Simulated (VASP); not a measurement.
Runs of VASP 6.6.1 on InTe. Symmetry: Fm-3m, No. 225, cubic system. The conventional cell has a = 6.160 Å, b = 6.160 Å, c = 6.160 Å, α = 90.00°, β = 90.00°, γ = 90.00°. Te (site symmetry m-3m) has 6 In at 3.08 Å as nearest neighbours. In (site symmetry m-3m) has 6 Te at 3.08 Å as nearest neighbours. 

```tsv
task	level	spin	k mesh	smearing	pressure (GPa)
band structure	r2SCAN	SOC, no magnetisation	6 × 6 × 6	fermi-dirac 0.05 eV	1.8
band structure	r2SCAN	off	8 × 8 × 8	fermi-dirac 0.05 eV	1.9
band structure	SCAN	off	8 × 8 × 8	fermi-dirac 0.05 eV	1.2
single point	PBE	off	8 × 8 × 8	gaussian 0.012 eV	(b)
band structure	rSCAN	off	8 × 8 × 8	fermi-dirac 0.05 eV	(a)
```

Alike in all rows: potentials or basis VASP PAW PBE potentials, release 64 (Te, In_d); cell as given; cutoff (eV) 520.

Question: Estimate the missing entries.

Answer: (a) 2.0; (b) 3.0.

Caveats: the PAW data sets were made with another functional, which shifts forces and pressure a little (some runs).

Timing: 5 timed runs behind this (inputs of 2 atoms) needed 23 s to 21 min of wall time each (median 3.4 min), on one MPI rank of Intel Xeon Platinum 8488C (Sapphire Rapids). The hosts were shared with other jobs, which can slow a run.
